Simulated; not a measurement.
**Ni3Sn (Nisnite): a relaxation**

The task is a relaxation on Ni3Sn (Nisnite). The structure is shown as the input types it.

Computed with an electronic-structure code (DFT, LDA, all-electron LAPW, scalar-relativistic, unless a step's input says otherwise).

**1. The structure to begin with**

Symmetry: Pm-3m, No. 221, cubic system. Conventional cell: a = 3.697 Å, b = 3.697 Å, c = 3.697 Å, α = 90.00°, β = 90.00°, γ = 90.00°. Ni (site symmetry 4/mmm) has 8 Ni at 2.61 Å and 4 Sn at 2.61 Å as nearest neighbours. Around Sn (site symmetry m-3m) lie 12 Ni at 2.61 Å.

Coordinates:

```cif
data_structure
_symmetry_space_group_name_H-M 'P 1'
_symmetry_Int_Tables_number 1
_cell_length_a 3.6972
_cell_length_b 3.6972
_cell_length_c 3.6972
_cell_angle_alpha 90.000
_cell_angle_beta 90.000
_cell_angle_gamma 90.000
_cell_volume 50.54
loop_
_atom_site_label
_atom_site_type_symbol
_atom_site_fract_x
_atom_site_fract_y
_atom_site_fract_z
_atom_site_occupancy
Ni1 Ni 0.00000 0.50000 0.50000 1
Ni2 Ni 0.50000 0.00000 0.50000 1
Ni3 Ni 0.50000 0.50000 0.00000 1
Sn1 Sn 0.00000 0.00000 0.00000 1
```

**2. Running it**

Contents of input.yaml:

```yaml
crystal:
  lattice:
    - [3.6971711579, 0.0, 0.0]
    - [0.0, 3.6971711579, 0.0]
    - [0.0, 0.0, 3.6971711579]
  atoms:
    - { symbol: Ni, position: [0.0, 0.5, 0.5], spin: 1.5 }
    - { symbol: Ni, position: [0.5, 0.0, 0.5], spin: 1.5 }
    - { symbol: Ni, position: [0.5, 0.5, 0.0], spin: 1.5 }
    - { symbol: Sn, position: [0.0, 0.0, 0.0] }
magnetization:
  spin_polarized: true
kpoints:
  mp_grid: { grid: [9, 9, 9] }
scf:
  occupations: { method: gaussian, width: 2.0 }
  max_iter: 60
hamiltonian:
  xc: lda
  pseudopotentials: { kind: all_electron, lapw: { basis_error: 0.001 } }
output:
  forces: true
  stress: true
relax:
  f_tol: 0.005
  max_steps: 80
  cell: {}
```

On the command line:

```console
dft run input.yaml --threads 1 --pin off --max-ram 6144MiB --backend cpu --events-out ev --progress --plain --runs-dir out
```

**Question.** How will this run end, and is anything wrong with its input?

The run converged and reported no error, with warnings (seeded moment not kept). Its log warns: «the starting moments were not kept: the SCF closed with an absolute magnetisation of 5.0e-7 μB, where they sum to 4.5 μB in size (3 sites) ...»

Look at the input: scf.occupations.method is gaussian; scf.occupations.width is 2.0. The width is far wider than usual, so occupations near the Fermi level are blurred and the entropy term grows.

The test: set scf.occupations.method to fermi_dirac and scf.occupations.width to 0.05.

Cost: of two timed runs behind this (inputs of 4 atoms), the shorter needed 2.4 min of wall time and the longer 2.6 min, on one thread of Intel Xeon 6975P-C (Granite Rapids). The hosts were shared, so the times are rough. The program was a development build.
